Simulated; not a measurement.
## CsTiS2 under changes of volume

One of the cells (23.994 Å³/atom); the others are scaled copies at fixed shape and fractional positions:

```
Cs Ti S
1.0
     1.86508    1.07680    7.96478
    -1.86508    1.07680    7.96478
     0.00000   -2.15360    7.96478
Cs Ti S
1 1 2
Direct
  0.83316 0.83316 0.83316
  0.00248 0.00248 0.00248
  0.39182 0.39182 0.39182
  0.61254 0.61254 0.61254
```

The cell comes from a database or a generator and needn't be the stable form of this composition.

| Property | Result |
| --- | --- |
| Program | unnamed code |
| Functional | PBE |
| Potentials or basis | built-in PAW |
| Cutoff | 420 eV (not typed: the program's choice for these potentials) |
| k mesh | 8 × 8 × 8 |
| Occupations | fermi-dirac, width 0.05 eV |
| Spin | no spin polarisation |

```tsv
volume (Å³/atom)	energy over the lowest point (meV/atom)	pressure (GPa)	largest force (eV/Å)
22.554	9.65	3.1	0.450
23.034	2.70	1.6	0.313
23.514	0.00	0.3	0.186
23.994	1.10	-0.9	0.067
24.474	5.62	-2.0	0.042
24.953	?	?	?
25.433	23.50	-3.8	0.239
```

Problem. What does the run at 24.953 Å³/atom give?

Solution. Energy over the lowest point 13.19 meV/atom; pressure -3.0 GPa; largest force 0.144 eV/Å.

Worked out: A Birch-Murnaghan fit of order 3 (a polynomial in V^(-2/3)) to the other rows has its minimum at 23.61 Å³/atom with B0 = V·E''(V) = 61 GPa and B' = 4.4 at fixed shape and positions, which overstates the stiffness. It gives 13.18 meV/atom at 24.953 Å³/atom, against the run's 13.19, and -dE/dV = -3.0 GPa, against -3.0.

Energies are extrapolated to zero smearing.

Cost: 7 timed runs behind this (PBE single point; inputs of 4 atoms) needed 4.7 to 8 s of wall time each (median 5.2 s), on 2 threads of Arm Neoverse V2. Launch command: `dft run input.yaml --threads 2 --pin off --max-ram 5120MiB --backend cpu --events-out ev --progress --plain --runs-dir out`. The hosts were shared, so the times are rough. The program was a development build.
